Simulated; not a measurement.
# FeSb2 (Pnnm): relaxation of cell and atoms with PBEsol+U

Aim: the relaxation of cell and atoms of FeSb2 with PBEsol+U.

Program: an electronic-structure code. These are calculated values, not measurements. Logs are shortened: lines on timing, memory, paths and dates and some standing lists are left out, and cuts for length are marked.

### 1 The crystal as given

Symmetry: Pnnm, No. 58, orthorhombic system. The conventional cell has a = 5.823 Å, b = 6.523 Å, c = 3.194 Å, α = 90.00°, β = 90.00°, γ = 90.00°. Sb (site symmetry m) has 3 Fe at 2.57 to 2.59 Å and 1 Sb at 2.88 Å as nearest neighbours. Fe (site symmetry 2/m) has 6 Sb at 2.57 to 2.59 Å as nearest neighbours.

### 2 Relaxation of cell and atoms, PBEsol+U, collinear spin, ferromagnetic start

input.yaml

```yaml
crystal:
  lattice:
    - [5.823, 0.0, 0.0]
    - [0.0, 6.523, 0.0]
    - [0.0, 0.0, 3.194]
  atoms:
    - { symbol: Sb, position: [0.3118, 0.1437, 0.5] }
    - { symbol: Sb, position: [0.6882, 0.8563, 0.5] }
    - { symbol: Sb, position: [0.8118, 0.3563, 0.0] }
    - { symbol: Sb, position: [0.1882, 0.6437, 0.0] }
    - { symbol: Fe, position: [0.5, 0.5, 0.5], spin: 3.0 }
    - { symbol: Fe, position: [0.0, 0.0, 0.0], spin: 3.0 }
hamiltonian:
  xc: pbesol
  pseudopotentials: { kind: paw }
  hubbard: { sites: [{ species: Fe, l: d, u_eff: 1.0 }] }
magnetization:
  spin_polarized: true
kpoints:
  mp_grid: { grid: [5, 4, 8] }
scf:
  occupations: { method: fermi_dirac, width: 0.05 }
output:
  forces: true
  stress: true
  eigenvalues: true
  write_density: true
  write_potential: true
  elf: true
  volumetric_format: npy
relax:
  f_tol: 0.01
  max_steps: 40
  cell: { stress_tol: 0.05 }
```

Potentials or basis: built-in PAW.

Command:

```
$ dft run input.yaml --threads 2 --pin off --max-ram 5632MiB --backend cpu --events-out ev --progress --plain --runs-dir out
```

The program printed:

```text
Warning: RAYON_NUM_THREADS=2 ignored (pool sized by the plan → 2); use --threads N
Sb: projections on atomic orbitals take those of the free atom [Kr] 4d10 5s2 5p3, of charge +0.00 (hamiltonian.pseudopotentials.projection_atoms); the dataset's partial waves leave at most 3.6e-6 of an orbital's norm unspanned inside its sphere
Fe: projections on atomic orbitals take those of the free atom [Ne] 3s2 3p6 3d6 4s2, of charge +0.00 (hamiltonian.pseudopotentials.projection_atoms); the dataset's partial waves leave at most 1.1e-6 of an orbital's norm unspanned inside its sphere
Engine: dft, aarch64-unknown-linux-gnu
Pseudopotentials: kind: paw
Pseudopotential: Sb, paw, valence charge 15, recommended cutoff 420 eV (normal), Sb.paw
Pseudopotential: Fe, paw, valence charge 16, recommended cutoff 420 eV (normal), Fe.paw
Functional definition: PBEsol
  exchange = pbesol_x
  correlation = pbesol_c
Crystal: 6 atoms, lattice volume = 121.319 Å³
Basis set: ecut = 420 eV, 2381 PW (Γ), exchange–correlation on 80×90×48 points (8 copies of the dense FFT grid, shifted against one another)
Bands: 59, of which v1, the nominal top of the filled ones, is band 46 counted from 1 (45 counted from 0)
Symmetry: 8 space group operations
Space group: Pnnm (ITA 58), of the structure as read, at distance tolerance 5.0e-5 Å
Magnetic group: BNS 58.393 (UNI 491), of the structure as read, at distance tolerance 5.0e-5 Å
k-points: 45 of 160
Non-local potential: Sb, projectors of the file, l = 0: 2, l = 1: 2, l = 2: 2, l = 3: 2
Non-local potential: Fe, projectors of the file, l = 0: 3, l = 1: 2, l = 2: 3, l = 3: 1
PAW form: soft (Blöchl's): semilocal exchange-correlation on the pseudo side does not see the compensation charge
PAW frozen core: Sb, regenerated for the run's functional, and the local potential with it (the file was generated under x = pbe(κ = 0.804, μ = 0.2195149727645171), c = pbe(β = 0.06672455060314922))
PAW frozen core: Fe, regenerated for the run's functional, and the local potential with it (the file was generated under x = pbe(κ = 0.804, μ = 0.2195149727645171), c = pbe(β = 0.06672455060314922))
PAW one-centre angular grid: Sb, 590 points (default); XC on 64 Gauss nodes
PAW one-centre angular grid: Fe, 590 points (default); XC on 64 Gauss nodes
Initial density: superposition of atomic densities (chi_scale 0.1, normalization cell)
Starting moments: Σ|m| = 6 μB on 2 of 6 sites
Initial wavefunctions: pseudopotential atomic-orbital guess
Functional: x = pbesol(κ = 0.804, μ = 0.12345679012345678), c = pbesol(β = 0.046)
SCF iter   1: F=—  HF=-34531.362645 eV  |F-HF|=—  |Δ(HF+E_count)|=         —  Δρ=1.41e-1 (↑2.15e-2 ↓1.41e-1)  dr2=3.93e1  dr2_m=5.60e0  M=2.090 μB ∫|m|=3.235 μB  β_m=0.30  ethr=3.10e-3  ⟨swp⟩=7.3  Hψ=20924  notcnv=0  defer=33
preconditioner: auto → Kerker (q_TF=auto, 2.605 Å⁻¹)  [metal: Δε(μ)=0.015 eV  Ē_g=20.669 eV  σ=0.050 eV  W_gap=0.07  n_scr=38 (ndim 8)  ℏωp=29.4 eV  f_vac=0.000  D(μ)=5.69/eV (n_scr^D=48)]
spin=Collinear: Kerker preconditioning applied to the charge; magnetization (m = ρ↑ − ρ↓) channel mixes plain (no charge-response kernel on spin).
SCF iter   2: F=—  HF=-34529.904485 eV  |F-HF|=—  |Δ(HF+E_count)|=    1.46e0  Δρ=7.40e-2 (↑7.40e-2 ↓3.81e-2)  dr2=8.52e0  dr2_m=5.61e-1  M=3.097 μB ∫|m|=4.795 μB  β_m=0.30  ethr=3.10e-3  ⟨swp⟩=3.2  Hψ=11726  notcnv=0  defer=429
SCF iter   3: F=—  HF=-34528.948406 eV  |F-HF|=—  |Δ(HF+E_count)|=   9.56e-1  Δρ=3.08e-2 (↑3.02e-2 ↓3.08e-2)  dr2=2.39e0  dr2_m=7.84e-1  M=2.528 μB ∫|m|=4.199 μB  β_m=0.30  ethr=3.10e-3  ⟨swp⟩=2.2  Hψ=10862  notcnv=0  defer=415
SCF iter   4: F=—  HF=-34528.511160 eV  |F-HF|=—  |Δ(HF+E_count)|=   4.37e-1  Δρ=1.40e-2 (↑1.15e-2 ↓1.40e-2)  dr2=8.24e-2  dr2_m=1.44e-1  M=2.761 μB ∫|m|=4.459 μB  β_m=1.00  ethr=2.60e-3  ⟨swp⟩=2.9  Hψ=11209  notcnv=0  defer=414
SCF iter   5: F=—  HF=-34528.486621 eV  |F-HF|=—  |Δ(HF+E_count)|=   2.45e-2  Δρ=8.54e-3 (↑8.54e-3 ↓4.56e-3)  dr2=5.98e-2  dr2_m=3.90e-2  M=2.491 μB ∫|m|=4.278 μB  β_m=0.30  ethr=8.96e-5  ⟨swp⟩=2.1  Hψ=10713  notcnv=0  defer=427
SCF iter   6: F=—  HF=-34528.513203 eV  |F-HF|=—  |Δ(HF+E_count)|=   2.66e-2  Δρ=7.36e-3 (↑7.36e-3 ↓6.26e-3)  dr2=1.62e-2  dr2_m=4.90e-2  M=2.415 μB ∫|m|=4.176 μB  β_m=0.30  ethr=6.50e-5  ⟨swp⟩=2.4  Hψ=8142  notcnv=0  defer=427
Mixer restart at iter 6: flushing history
spin-set hold released at iteration 6 (site moments contracting): the magnetisation degrees of freedom join the quasi-Newton model from the next iteration; the mixer history was flushed
SCF iter   7: F=—  HF=-34528.805845 eV  |F-HF|=—  |Δ(HF+E_count)|=         —  Δρ=2.17e-2 (↑2.12e-2 ↓2.17e-2)  dr2=1.46e-2  dr2_m=4.98e-1  M=2.076 μB ∫|m|=3.368 μB  β_m=1.00  ethr=1.77e-5  ⟨swp⟩=1.6  Hψ=5713  notcnv=0  defer=427
Mixer restart at iter 7: flushing history
SCF iter   8: F=—  HF=-34528.675062 eV  |F-HF|=—  |Δ(HF+E_count)|=   1.31e-1  Δρ=1.27e-2 (↑5.87e-3 ↓1.27e-2)  dr2=4.39e-1  dr2_m=1.35e-2  M=2.026 μB ∫|m|=3.191 μB  β_m=0.30  ethr=5.43e-5  ⟨swp⟩=2.0  Hψ=10115  notcnv=0  defer=427
SCF iter   9: F=—  HF=-34528.657171 eV  |F-HF|=—  |Δ(HF+E_count)|=   1.79e-2  Δρ=7.33e-3 (↑7.33e-3 ↓4.98e-3)  dr2=1.49e-1  dr2_m=2.20e-3  M=2.087 μB ∫|m|=3.280 μB  β_m=0.25  ethr=5.43e-5  ⟨swp⟩=2.1  Hψ=10827  notcnv=0  defer=426
SCF iter  10: F=—  HF=-34528.642149 eV  |F-HF|=—  |Δ(HF+E_count)|=   1.50e-2  Δρ=2.33e-3 (↑1.53e-3 ↓2.33e-3)  dr2=3.72e-3  dr2_m=3.62e-3  M=2.063 μB ∫|m|=3.234 μB  β_m=0.45  ethr=5.43e-5  ⟨swp⟩=2.0  Hψ=6737  notcnv=0  defer=432
SCF iter  11: F=—  HF=-34528.642549 eV  |F-HF|=—  |Δ(HF+E_count)|=   4.00e-4  Δρ=1.30e-3 (↑1.30e-3 ↓6.21e-4)  dr2=8.40e-4  dr2_m=8.27e-4  M=2.060 μB ∫|m|=3.202 μB  β_m=0.76  ethr=4.04e-6  ⟨swp⟩=2.0  Hψ=6103  notcnv=0  defer=432
SCF iter  12: F=—  HF=-34528.643128 eV  |F-HF|=—  |Δ(HF+E_count)|=   5.79e-4  Δρ=3.50e-4 (↑3.50e-4 ↓3.08e-4)  dr2=5.40e-4  dr2_m=1.49e-5  M=2.047 μB ∫|m|=3.151 μB  β_m=0.77  ethr=9.13e-7  ⟨swp⟩=2.0  Hψ=9187  notcnv=0  defer=432
[... 290 lines left out ...]
SCF iter  28: F=-34528.758058 eV  HF=-34528.758058 eV  |F-HF|=7.86e-8  |Δ(HF+E_count)|=   1.09e-9  Δρ=4.77e-6 (↑3.64e-6 ↓4.77e-6)  dr2=8.34e-8  dr2_m=4.90e-9  M=2.041 μB ∫|m|=2.897 μB  ethr=1.09e-10  ⟨swp⟩=2.0  Hψ=17901  notcnv=0
SCF 2 converged in 28 iterations: F = -34528.758058 eV  dr2 = 8.34e-8
a single-point calculation of the run's input, under the relaxation's own `scf.mixing.negative_modes` where the relaxation goes by `scf.lower_state_search: light` itself or types `scf.max_iter`, was made at the relaxed geometry, from the atoms, with one SCF from other starting moments behind it, in 43 SCF iterations in all. It converged +0.0 meV from the relaxation's final energy, with moments (-0.04, -0.04, -0.04, -0.04, 1.19, 1.19 Bohr magnetons, atom by atom), which does not count as lower, and the relaxation's result stands. No further magnetic order was relaxed to its end, and one can end lower (see `relax.adjacent_minimum`). Of at least 1 other set(s) of starting moments it isn't known whether they lead lower.
SCF converged after 8 iterations
Magnetization: 2.0414 μB (47.0207 up, 44.9793 down)
Absolute magnetization: 2.9019 μB (∫|ρ↑−ρ↓|, with the PAW one-centre terms)
Spin contamination: 0.1620 ħ² per cell (⟨S²⟩ above its minimum at these occupations)
Per-site moments (μB) at R_I (Å): [(-0.0352524378048166, 1.0479569822537702), (-0.03525243780481668, 1.0479569822537707), (-0.035252437804816496, 1.0479569822537704), (-0.03525243780481679, 1.0479569822537709), (1.1911202699055332, 1.0479569822537702), (1.1911202699055328, 1.0479569822537704)]
Free energy (F): -34528.758058 eV
Harris-Foulkes:  -34528.758058 eV  (|F-HF|=7.28e-12)
Internal energy: -34528.728399 eV  (E = F + TS)
E sigma→0 (E₀):  -34528.743229 eV
Entropy (-TS):   -0.029659 eV (-4.943 meV/atom)
Fermi energy:    13.724077 eV
--- Per-component energies (eV) ---
  E_band       = -995.150061
  E_kinetic    = 1547.568870
  E_local      = -11005.967261  (includes V_loc(G=0)·N_el)
  E_nonlocal   = 1901.448158
  E_hartree    = 4922.946024
  E_xc         = -788.969550
  E_vxc        = -695.981376  (∫ρ·V_xc dr)
  E_hubbard    = 1.724683  (on-site DFT+U / exact-exchange correction)
  E_vhub       = -3.656056  (the Hubbard potential's part of the band-sum identity)
  E_paw        = -20676.001915  (= ΣΔE_a)
  E_vpaw       = -2584.456554  (= ΣTr[D̂ρ^β])
  E_aug_tail   = 0.001705  (compensation charges beyond the density's cutoff)
  E_ewald      = -10433.164943
  E_core_change = 1.685831  (= ΣΔE_core)
  E_smearing   = -0.029659  (= −TS)
  E_closure    = -0.000000  (closes the sum)
  Σ components = -34528.758058   (vs F -34528.758058, Δ=0.00e0)
--- Forces (eV/Å), atoms counted from 1 ---
  atom   1  Sb     0.00098529     0.00006654     0.00000000
  atom   2  Sb    -0.00098529    -0.00006654    -0.00000000
  atom   3  Sb     0.00098529    -0.00006654    -0.00000000
  atom   4  Sb    -0.00098529     0.00006654     0.00000000
  atom   5  Fe    -0.00000000     0.00000000     0.00000000
  atom   6  Fe     0.00000000     0.00000000     0.00000000
  max |Σ_I F_I| component: 1.59e-28 eV/Å
--- Stress (GPa, compression-positive) ---
       -0.009976      -0.000000      -0.000000
       -0.000000      -0.020260      -0.000000
       -0.000000      -0.000000       0.043514
  P = ⅓ Tr σ = 0.0044 GPa (0.044 kbar)
--- Band table (eV; the first three rows and the last of 90) ---
  k-point 0 ↑: bands = ["-72.9702", "-72.9702", "-39.3167", "-39.3167", "-39.1787", "-39.1785", "-39.1023", "-39.1021", "-15.0642", "-15.0530", "-14.9807", "-14.9684", "-14.9633", "-14.9538", "-14.9366", "-14.9227", "-14.9089", "-14.9024", "-14.8939", "-14.8912", "-14.8806", "-14.8800", "-14.8711", "-14.8675", "-14.8573", "-14.8452", "-14.8450", "-14.8216", "1.0472", "4.0112", "4.1867", "4.7746", "7.6918", "8.7802", "10.2233", "10.3040", "10.9652", "11.1229", "11.3696", "11.8371", "11.8846", "11.9786", "12.4019", "12.5000", "12.5133", "12.5230", "14.2594", "15.0005", "17.6930", "17.7257", "18.1220", "18.5271", "19.1134", "19.5582", "19.7219", "20.1173", "22.1664", "22.4917", "22.7190"]
  k-point 1 ↑: bands = ["-72.9701", "-72.9701", "-39.3166", "-39.3165", "-39.1806", "-39.1804", "-39.1021", "-39.1020", "-15.0546", "-15.0447", "-14.9849", "-14.9602", "-14.9549", "-14.9500", "-14.9392", "-14.9277", "-14.9065", "-14.8959", "-14.8922", "-14.8892", "-14.8848", "-14.8842", "-14.8715", "-14.8685", "-14.8645", "-14.8444", "-14.8418", "-14.8216", "1.2646", "4.1813", "4.3663", "4.9330", "7.9313", "8.9476", "10.2064", "10.4395", "10.9378", "11.1833", "11.2015", "11.9330", "11.9710", "11.9842", "12.3718", "12.4048", "12.4427", "12.4612", "13.6097", "14.4567", "16.4437", "16.9196", "17.7289", "18.0140", "18.2595", "18.6636", "20.0445", "20.3654", "21.9556", "22.2798", "23.4510"]
  k-point 2 ↑: bands = ["-72.9699", "-72.9699", "-39.3162", "-39.3162", "-39.1851", "-39.1849", "-39.1017", "-39.1017", "-15.0338", "-15.0282", "-14.9928", "-14.9751", "-14.9465", "-14.9385", "-14.9241", "-14.9179", "-14.9022", "-14.8959", "-14.8956", "-14.8923", "-14.8825", "-14.8791", "-14.8759", "-14.8736", "-14.8613", "-14.8448", "-14.8352", "-14.8214", "1.9071", "4.6178", "4.8829", "5.3782", "8.6255", "9.3077", "10.1064", "10.1727", "10.7383", "10.8431", "11.3053", "11.7821", "11.8896", "12.1390", "12.1811", "12.2718", "12.3226", "12.3469", "12.7403", "14.4647", "14.5649", "15.2963", "15.5471", "17.2743", "17.9950", "18.4504", "18.6048", "20.4638", "20.8563", "21.2386", "22.3425"]
  k-point 44 ↓: bands = ["-71.6395", "-71.6395", "-38.0262", "-38.0262", "-37.8751", "-37.8751", "-37.8065", "-37.8065", "-15.0186", "-15.0186", "-15.0035", "-15.0035", "-14.9686", "-14.9686", "-14.9304", "-14.9304", "-14.9203", "-14.9203", "-14.9015", "-14.9015", "-14.8803", "-14.8803", "-14.8607", "-14.8607", "-14.8523", "-14.8523", "-14.8447", "-14.8447", "4.6129", "4.6129", "5.7661", "5.7661", "8.1948", "8.1948", "8.7619", "8.7619", "11.6658", "11.6658", "11.7843", "11.7843", "12.7221", "12.7221", "13.0767", "13.0767", "13.7490", "13.7490", "14.8540", "14.8540", "16.1657", "16.1657", "16.3853", "16.3853", "17.4669", "17.4669", "18.7299", "18.7299", "19.3521", "19.3521", "20.8500"]
--- Relaxed structure (6 steps of the walk, 6 accepted, 1 SCFs on fresh bases) ---
  F+E_penalty+E_count = -34528.75805807 eV   max|allowed force component| = 9.853e-4 eV/Å   (the final SCF, on the basis selected at the relaxed cell)
  cell:  # Å, volume = 119.3482 Å³
    - [5.660932959912096, 4.530793247603964e-33, 1.3818944466418778e-32]
    - [5.0754532636305434e-33, 6.4307768783857675, -2.537726631815271e-34]
    - [8.325450481615276e-33, -1.2426029222777827e-34, 3.2784184897145834]
  atoms:
    - { symbol: Sb, position: [0.3008953250219403, 0.14595477493044895, 0.5] }
    - { symbol: Sb, position: [0.6991046749780601, 0.8540452250695509, 0.5] }
    - { symbol: Sb, position: [0.8008953250219402, 0.354045225069551, -1.2906006884410862e-33] }
    - { symbol: Sb, position: [0.1991046749780598, 0.6459547749304488, 1.1590170161095455e-33] }
    - { symbol: Fe, position: [0.5, 0.49999999999999994, 0.5] }
    - { symbol: Fe, position: [6.082306537499538e-19, -5.540406625200601e-21, 1.169642992989625e-34] }
```

Run time: 7.4 min. Hardware: 2 threads of Arm Neoverse V2, shared host; peak memory 1.5 GiB.

Results:

* Free energy: -34528.7581 eV
* Relaxed volume: 19.89 Å³/atom
* Relaxed cell: a = 5.661 Å, b = 6.431 Å, c = 3.278 Å, α = 90.00°, β = 90.00°, γ = 90.00°
* Space group after relaxing (to 0.05 Å): Pnnm (No. 58)
* Energy gained by relaxing: 19.1 meV/atom
* Ionic steps: 8
* Pressure after relaxing: 0.0 GPa
* Band gap on the k mesh: none (metal or under the smearing width)
* Net moment: 2.04 μB per cell
* Absolute moment: 2.90 μB per cell
* Site moments: Sb -0.04; Fe +1.19 μB

Step by step:
| step | energy change (eV) | largest force (eV/Å) | volume (Å³) |
| --- | --- | --- | --- |
| 1 | 0.0000 | 0.3659 | 121.32 |
| 2 | -0.0899 | 0.1137 | 118.05 |
| 3 | -0.1025 | 0.2198 | 118.55 |
| 4 | -0.1142 | 0.0083 | 119.31 |
| 5 | -0.1150 | 0.0079 | 119.56 |
| 6 | -0.1154 | 0.0011 | 119.35 |
| 7 | -0.1149 | 0.0010 | 119.35 |
| 8 | -0.1149 | 0.0010 | 119.35 |

Final structure:
```yaml
crystal:
  lattice:
    - [5.66093, 0.00000, 0.00000]
    - [0.00000, 6.43078, 0.00000]
    - [0.00000, 0.00000, 3.27842]
  atoms:
    - { symbol: Sb, position: [0.30090, 0.14595, 0.50000] }
    - { symbol: Sb, position: [0.69910, 0.85405, 0.50000] }
    - { symbol: Sb, position: [0.80090, 0.35405, 0.00000] }
    - { symbol: Sb, position: [0.19910, 0.64595, 0.00000] }
    - { symbol: Fe, position: [0.50000, 0.50000, 0.50000] }
    - { symbol: Fe, position: [0.00000, 0.00000, 0.00000] }
```

Eigenvalues of the final occupation matrices:
| site | spin | trace | eigenvalues |
| --- | --- | --- | --- |
| site 1 | 1 | 4.16 | 0.69 0.72 0.90 0.92 0.94 |
| site 1 | 2 | 2.94 | 0.37 0.45 0.63 0.69 0.80 |
| site 2 | 1 | 4.16 | 0.69 0.72 0.90 0.92 0.94 |
| site 2 | 2 | 2.94 | 0.37 0.45 0.63 0.69 0.80 |

Caveat: the magnetic or orbital state may not be the lowest; the plane-wave basis is chosen anew once the cell has moved, so the energies of steps on either side of that aren't comparable; only a ferromagnetic start was run, and an antiferromagnetic order may lie lower in energy; the PAW data sets come from PBE, with cores solved anew for the run's functional, which leaves a small shift of forces and pressure; the U is typed as a test and isn't derived for this compound.
